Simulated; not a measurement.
BaS2:

```
Ba S
1.0
     4.64950   -2.36800    0.00000
     4.64950    2.36800    0.00000
    -4.27315    0.00000    7.91292
Ba S
2 4
Direct
  0.14460 0.85540 0.25000
  0.85540 0.14460 0.75000
  0.51480 0.80580 0.02060
  0.19420 0.48520 0.47940
  0.48520 0.19420 0.97940
  0.80580 0.51480 0.52060
```

```yaml
Program: an electronic-structure code
Task: single point
Functional: PBE
Potentials_or_basis: built-in PAW
Cutoff: "420 eV (not typed: the program's choice for these potentials)"
k_mesh: 7 × 7 × 4
Occupations: fermi-dirac, width 0.05 eV
Spin: no spin polarisation
```

On this cell: pressure 1.3 GPa; largest force 0.109 eV/Å; band gap on the k mesh 1.75 eV, indirect (least direct gap 1.80 eV).

The same run follows on a disturbed copy (atoms moved at random, drawn with an rms of 0.05 Å):

```
CELL_PARAMETERS angstrom
4.64950 -2.36800 0.00000
4.64950 2.36800 0.00000
-4.27315 0.00000 7.91292
ATOMIC_POSITIONS crystal
Ba 0.13111 0.87158 0.25211
Ba 0.84899 0.15661 0.75729
S 0.50894 0.81146 0.01780
S 0.18746 0.49950 0.48220
S 0.48022 0.18467 0.97651
S 0.80818 0.51090 0.51650
```

Problem. What does the disturbed cell give?

Solution. The energy moves by +13.1 meV/atom; pressure 2.2 GPa; largest force 1.235 eV/Å; band gap on the k mesh 1.83 eV, indirect (least direct gap 1.90 eV).

Forces on the atoms (eV/Å):
```
Ba   0.039 -0.159 -0.030
Ba  -0.070 -0.071 -0.342
S   -1.056 -0.490  0.361
S    0.343 -0.220 -0.117
S    1.069  0.609 -0.112
S   -0.325  0.332  0.240
```

Stress tensor (GPa, compression positive):
```
 2.98  0.41 -0.37
 0.41  2.07 -0.08
-0.37 -0.08  1.46
```

Caveats: odd divisions of the mesh miss points on the zone boundary, where band edges often lie, so the gap on the mesh can be too wide; spin-orbit coupling is left out, which moves the levels of the heavy elements.

A k mesh can miss the band edges.

Cost: of two timed runs behind this (PBE single point; inputs of 6 atoms), the shorter took 7.8 s of wall time and the longer 29 s, on 2 threads of Arm Neoverse V1. Launch command: `dft run input.yaml --threads 2 --pin off --max-ram 5120MiB --backend cpu --events-out ev --progress --plain --runs-dir out`. The hosts were shared, so the times are rough. The program was a development build.
